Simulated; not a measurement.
K:

```
K
1.0
    -2.69756    2.69756    2.69756
     2.69756   -2.69756    2.69756
     2.69756    2.69756   -2.69756
K
1
Direct
  0.00000 0.00000 0.00000
```

- Program: an electronic-structure code
- Task: relaxation of cell and atoms
- Functional: PBEsol
- Dispersion: D3(BJ)
- Potentials or basis: built-in PAW
- Cutoff: 420 eV (not typed: the program's choice for these potentials)
- k mesh: 7 × 7 × 7
- Occupations: fermi-dirac, width 0.05 eV
- Spin: no spin polarisation

At the start: volume 78.52 Å³/atom.

Where does the relaxation end?

It ends after 5 steps and the volume is 65.28 Å³/atom (-16.9 %); space group Im-3m (No. 229, to 0.05 Å).

The path:
```tsv
step	energy change (eV)	largest force (eV/Å)	volume (Å³)
1	0.0000	0.0000	78.52
2	-0.0042	0.0000	77.22
3	-0.0251	0.0000	66.41
4	-0.0253	0.0000	65.28
5	-0.0253	0.0000	65.28
```

Final structure:
```xyz
1
Lattice="-2.5366 2.5366 2.5366 2.5366 -2.5366 2.5366 2.5366 2.5366 -2.5366" Properties=species:S:1:pos:R:3 pbc="T T T"
K     0.0000    0.0000    0.0000
```

Caveat: the volume moved by over 15 %; the plane-wave basis is chosen anew once the cell has moved, so the energies of steps on either side of that aren't comparable; pairwise dispersion overbinds metals, which lowers pressure and volume; the PAW data sets come from PBE, with cores solved anew for the run's functional, which leaves a small shift of forces and pressure.

The PBEsol+D3(BJ) cell relaxation behind this took 2.1 s on 2 threads of Intel Xeon Platinum 8488C (Sapphire Rapids), with a peak memory of 0.38 GiB. The command was `dft run input.yaml --threads 2 --pin off --max-ram 5632MiB --backend cpu --events-out ev --progress --plain --runs-dir out`. The host was shared, and the program was a development build.
